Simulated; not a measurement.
NiPt: the effect of functional

Crystal: NiPt.

```
Pt Ni
1.0
     1.37141    0.79179    4.28530
    -1.37141    0.79179    4.28530
     0.00000   -1.58357    4.28530
Pt Ni
1 1
Direct
  0.50000 0.50000 0.50000
  0.00000 0.00000 0.00000
```

The cell comes from a database or a generator and needn't be the stable form of this composition.

The cell isn't the ideal one: volume scaled by 1.04.

Alike in all runs:

- Program: an electronic-structure code
- Task: single point
- Potentials or basis: built-in PAW
- k mesh: 11 × 11 × 11
- Occupations: fermi-dirac, width 0.05 eV
- Spin: collinear spin, ferromagnetic start
- Starting moments: [0.0, 1.0] μB

One run gave: pressure -20.4 GPa; moment 1.02 μB. Which functional did it use?
A. LDA
B. PBEsol
C. r2SCAN

A.

```tsv
functional	cutoff	pressure (GPa)	moment (μB)
LDA	420 eV (not typed: the program's choice for these potentials)	-20.4	1.02
PBEsol	420 eV (not typed: the program's choice for these potentials)	-14.8	1.05
r2SCAN	500 eV (not typed: the program's choice for these potentials)	-8.5	1.12
```

Caveats: the PAW data sets come from PBE, with cores solved anew for the run's functional, which leaves a small shift of forces and pressure; the magnetic or orbital state may not be the lowest (some runs).

Runs at the PBE level aren't shown here.

Wall time of the runs with 2 atoms in the input: PBEsol single point, 16 s; LDA single point, 17 s; r2SCAN single point, 39 s. They ran on one thread of Intel Xeon at 2.3 GHz. The times give a sense of scale, and aren't a controlled comparison. The hosts were shared, so the times are rough. The program was a development build.
